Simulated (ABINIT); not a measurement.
ZrH2:

```
CELL_PARAMETERS angstrom
0.00000 2.40923 2.40923
2.40923 0.00000 2.40923
2.40923 2.40923 0.00000
ATOMIC_POSITIONS crystal
Zr 0.00000 0.00000 0.00000
H 0.25000 0.25000 0.25000
H 0.75000 0.75000 0.75000
```

The cell is a database's computed one.

- Program: ABINIT 10.8.3 (patched build)
- Task: relaxation of cell and atoms
- Functional: PBEsol
- Potentials or basis: unnamed-code PAW PBE default generated set, frozen core
- Cutoff: 419 eV
- k mesh: 8 × 8 × 8
- Occupations: fermi-dirac, width 0.05 eV
- Spin: no spin polarisation

At the start: pressure -4.6 GPa; volume 9.32 Å³/atom.

Task: Where does the relaxation end?

Result: Over 4 steps the energy falls by 4.7 meV/atom and the volume is 9.01 Å³/atom (-3.4 %); space group Fm-3m (No. 225, to 0.05 Å).

The path:
| step | energy change (eV) | largest force (eV/Å) | pressure (GPa) | volume (Å³) |
| --- | --- | --- | --- | --- |
| 1 | 0.0000 | 0.0000 | -4.59 | 27.97 |
| 2 | -0.0090 | 0.0000 | -2.80 | 27.58 |
| 3 | -0.0140 | 0.0000 | 0.13 | 27.00 |
| 4 | -0.0140 | 0.0000 | 0.00 | 27.02 |

Final structure:
```cif
data_structure
_symmetry_space_group_name_H-M 'P 1'
_symmetry_Int_Tables_number 1
_cell_length_a 3.3683
_cell_length_b 3.3683
_cell_length_c 3.3683
_cell_angle_alpha 60.000
_cell_angle_beta 60.000
_cell_angle_gamma 60.000
_cell_volume 27.02
loop_
_atom_site_label
_atom_site_type_symbol
_atom_site_fract_x
_atom_site_fract_y
_atom_site_fract_z
_atom_site_occupancy
Zr1 Zr 0.00000 0.00000 0.00000 1
H1 H 0.25000 0.25000 0.25000 1
H2 H 0.75000 0.75000 0.75000 1
```

Caveat: the PAW data sets were made with another functional, which shifts forces and pressure a little.

Run time: the PBEsol cell relaxation behind this (3 atoms in its input) took 2.5 min of wall time on one thread of AMD EPYC 7R43 (Zen 3). Command: `abinit run.abi > log 2>&1`. The host was shared with other jobs, which can slow a run.
